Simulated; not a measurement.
Runs of the program on YSb. Symmetry: Fm-3m, No. 225, cubic system. Conventional cell: a = 6.190 Å, b = 6.190 Å, c = 6.190 Å, α = 90.00°, β = 90.00°, γ = 90.00°. Around Sb (site symmetry m-3m) lie 6 Y at 3.10 Å. Y (site symmetry m-3m) has 6 Sb at 3.10 Å as nearest neighbours.

```tsv
task	level	spin	cell	k mesh	cutoff (eV)	points for each segment of the path	pressure (GPa)	relaxed volume (Å³/atom)
relaxation of cell and atoms	PBEsol+D4	off	relaxed	8 × 8 × 8	420	-	0.0	(a)
relaxation of cell and atoms	PBEsol+D3(BJ)	off	relaxed	8 × 8 × 8	420	-	0.0	27.51
band structure	r2SCAN	SOC, no magnetisation	as given	6 × 6 × 6	500	14	0.6	-
relaxation of cell and atoms	RPBE+D3(BJ)	off	relaxed	8 × 8 × 8	420	-	0.0	23.20
```

Alike in all rows: potentials or basis built-in PAW; smearing fermi-dirac 0.05 eV.

**Question.** Estimate the missing entries.

**Answer.** (a) 28.09.

Caveats: the PAW data sets come from PBE, with cores solved anew for the run's functional, which leaves a small shift of forces and pressure; the plane-wave basis is chosen anew once the cell has moved, so the energies of steps on either side of that aren't comparable (some runs); the volume moved by over 15 % (some runs); the volume moved by -22 % from the deposited cell, more than functionals usually miss (some runs).

Runs at the PBE level aren't shown here.

Wall-clock times with 2 atoms in the input: PBEsol+D3(BJ) cell relaxation, 1.6 s; PBEsol+D4 cell relaxation, 1.6 s; RPBE+D3(BJ) cell relaxation, 1.9 s; r2SCAN band structure with spin-orbit coupling, 50 s. They ran on 2 threads of AMD EPYC 9R45 (Zen 5) or Arm Neoverse V2. The times give a sense of scale, and aren't a controlled comparison. The hosts were shared, so the times are rough. The program was a development build.
